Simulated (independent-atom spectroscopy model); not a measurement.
# X-ray fluorescence of LaB₂C₂

Material: LaB₂C₂, density 5.306 g/cm³ (from a cell in the Crystallography Open Database). Simulated primary fluorescence of a thick homogeneous sample (Sherman equation, xraylib cascade cross sections); no secondary enhancement or detector response. Only a fixed set of main lines is modelled (Kα, Kβ; from Sc Lℓ, Lη, Lα, Lβ1-4,6,15, Lγ1-3; from Gd Mα and Mβ, which are rough), and Siegbahn partners within 80 eV are merged at their weighted mean. Lines under 1 keV or 0.3 % are left out.

Conditions: 8.048 keV photons, incidence 60°, take-off 40° from the surface.

| energy (keV) | assignment | relative intensity | depth (μm) |
| --- | --- | --- | --- |
| 4.121 | La Lℓ | 3.2 | 2.3 |
| 4.529 | La Lη | 1.5 | 2.7 |
| 4.649 | La Lα1,2 | 100.0 | 2.8 |
| 5.042 | La Lβ1 | 60.8 | 3.1 |
| 5.062 | La Lβ4 | 7.5 | 3.1 |
| 5.143 | La Lβ3 | 11.7 | 3.2 |
| 5.212 | La Lβ6 | 1.0 | 3.3 |
| 5.384 | La Lβ2,15 | 19.7 | 3.4 |
| 5.792 | La Lγ1 | 6.8 | 2.1 |
| 6.069 | La Lγ2,3 | 2.6 | 1.8 |

The depth is the 1/e sampling depth of each line in this geometry.

No peak is listed for B, C: its lines are not excited, lie outside the range or fall under the cut.
